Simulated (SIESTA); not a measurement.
Runs of SIESTA 5.4.2 on NbW. The cell holds a slab with vacuum, 6 atoms: a = 2.790 Å, b = 2.790 Å, c = 26.496 Å, α = 90.00°, β = 90.00°, γ = 109.14°. 

```tsv
potentials or basis	gap on the mesh (eV)	largest force (eV/Å)
unnamed-code NC with PseudoDojo 0.4 standard (PBE files), DZP (energy shift 0.003 Ry; two zetas on semicore shells)	none	0.43
PseudoDojo 0.4 standard (PBE files), DZP (energy shift 0.003 Ry; two zetas on semicore shells)	none	0.43
PseudoDojo 0.4 stringent (PBE files), DZP (energy shift 0.003 Ry; two zetas on semicore shells)	none	0.43
SG15 1.2 (PBE files) or PseudoDojo by element, DZP (energy shift 0.003 Ry; two zetas on semicore shells)	none	0.61
PseudoDojo 0.5 standard (PBE files), DZP (energy shift 0.003 Ry; two zetas on semicore shells)	none	0.43
SPMS 1.0 (PBE files) or PseudoDojo by element, DZP (energy shift 0.003 Ry; two zetas on semicore shells)	none	(a)
```

Alike in all rows: task single point; level PBE; no spin polarisation; cell as given; k mesh 10 × 10 × 1; smearing fermi-dirac 0.05 eV; grid cutoff 800 Ry; energy shift 0.003 Ry.

Q: Fill in the values left out.

A: (a) 0.49.

Caveats: the basis of atomic orbitals isn't converged, which shifts pressures, moduli and gaps; the valence orbitals were made in a potential fitted to the semicore shell under them, which widens gaps by tenths of an eV or more (some runs).

A k mesh can miss the band edges, and the runs leave out spin-orbit coupling on Nb, W.

A gap of «none» marks a metal or a gap under the smearing width.

The runs don't all hold the same shells in valence.

Run times: 6 timed runs behind this (PBE single point; inputs of 6 atoms) took 5.6 to 5.9 min of wall time each (median 5.8 min), on one thread of Arm Neoverse V1. The hosts were shared with other jobs, which can slow a run.
